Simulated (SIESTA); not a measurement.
CSO:

```
S O C
1.0
     3.32634    1.88904    2.01364
    -3.31458    1.91398    1.97105
     0.02749   -3.82633    2.01426
S O C
1 1 1
Direct
  0.54100 0.54100 0.54100
  0.99149 0.99149 0.99149
  0.79770 0.79770 0.79770
```

The cell comes from a database or a generator and needn't be the stable form of this composition.

The cell isn't the ideal one: cell strained at random at fixed volume.

- Program: SIESTA 5.4.2
- Task: relaxation of cell and atoms
- Functional: PBE
- Potentials or basis: PseudoDojo 0.4 standard (PBE files)
- Basis: DZP (energy shift 0.002 Ry)
- Grid cutoff: 800 Ry
- Energy shift: 0.002 Ry
- k mesh: 7 × 7 × 7
- Occupations: fermi-dirac, width 0.05 eV
- Spin: no spin polarisation

At the start: pressure 5.4 GPa; volume 25.35 Å³/atom.

Problem. Where does the relaxation end?

Solution. Over 11 steps the energy falls by 41.7 meV/atom and the volume is 24.23 Å³/atom (-4.4 %); space group Cm (No. 8, to 0.05 Å).

The path:
| step | energy change (eV) | largest force (eV/Å) | pressure (GPa) | volume (Å³) |
| --- | --- | --- | --- | --- |
| 1 | 0.0000 | 3.3296 | 5.42 | 76.06 |
| 2 | -0.0554 | 2.9955 | -3.37 | 76.99 |
| 3 | -0.1020 | 1.7024 | -0.86 | 76.74 |
| 4 | -0.1167 | 0.4069 | 0.12 | 76.50 |
| 5 | -0.1182 | 0.0143 | -0.38 | 76.53 |
| 6 | -0.1184 | 0.0392 | -0.32 | 76.47 |
| 7 | -0.1202 | 0.2743 | 0.03 | 75.70 |
| 8 | -0.1225 | 0.4273 | 0.34 | 74.35 |
| 9 | -0.1243 | 0.3411 | 0.37 | 73.05 |
| 10 | -0.1251 | 0.1107 | 0.12 | 72.60 |
| 11 | -0.1252 | 0.0042 | -0.04 | 72.69 |

Final structure:
```
S O C
1.0
     3.28600    1.87166    1.96745
    -3.27539    1.89133    1.93225
     0.02234   -3.78263    1.96802
S O C
1 1 1
Direct
  0.52855 0.52785 0.52855
  0.00235 0.00296 0.00235
  0.79928 0.79937 0.79928
```

Caveat: the basis of atomic orbitals isn't converged, which shifts pressures, moduli and gaps.

Timing: the PBE cell relaxation behind this (3 atoms in its input) took 3.4 min of wall time on one thread of Arm Neoverse V2. The host was shared, so the time is rough.
